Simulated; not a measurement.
A run of the program is set up as follows.

The input input.yaml:

```yaml
crystal:
  lattice:
    - [1.4958539147, 0.8636316603, 4.9211385085]
    - [-1.4958539147, 0.8636316603, 4.9211385085]
    - [0.0, -1.7272633207, 4.9211385085]
  atoms:
    - { symbol: Fe, position: [0.5, 0.5, 0.5], spin: 2.2 }
    - { symbol: O, position: [0.232084, 0.232084, 0.232084] }
    - { symbol: O, position: [0.767916, 0.767916, 0.767916] }
hamiltonian:
  xc: pbe
  pseudopotentials: { kind: paw }
magnetization:
  spin_polarized: true
  initial_magnetization: 2.2
  spin_locking: { lock_magnetization: hard }
kpoints:
  mp_grid: { grid: [9, 9, 9] }
scf:
  occupations: { method: fermi_dirac, width: 0.05 }
  lower_state_search: "off"
output:
  forces: true
  stress: true
  eigenvalues: true
```

Potentials or basis: built-in PAW.

The run is started by

```console
$ dft run input.yaml --threads 2 --pin off --max-ram 5632MiB --backend cpu --events-out ev --progress --plain --runs-dir out
```

(1) Estimate the largest force.

(2) Predict the pressure.

## Answers

(1) 1.193 eV/Å.

(2) -17.9 GPa.

Caveat: the pressure holds a Pulay correction of +0.7 GPa for the finite cutoff; the total moment is fixed, so each spin has its own Fermi level; a cell with one magnetic atom can't hold antiferromagnetic order, which such compounds often take; forces of over 1 eV/Å show positions far from the minimum, so gaps and moduli don't describe the material at rest; the thresholds are loose for stress.

Run time: the PBE single point behind this (3 atoms in its input) took 6.7 s on 2 threads of Arm Neoverse V1, with a peak memory of 0.37 GiB. The host was shared, and the program was a development build.
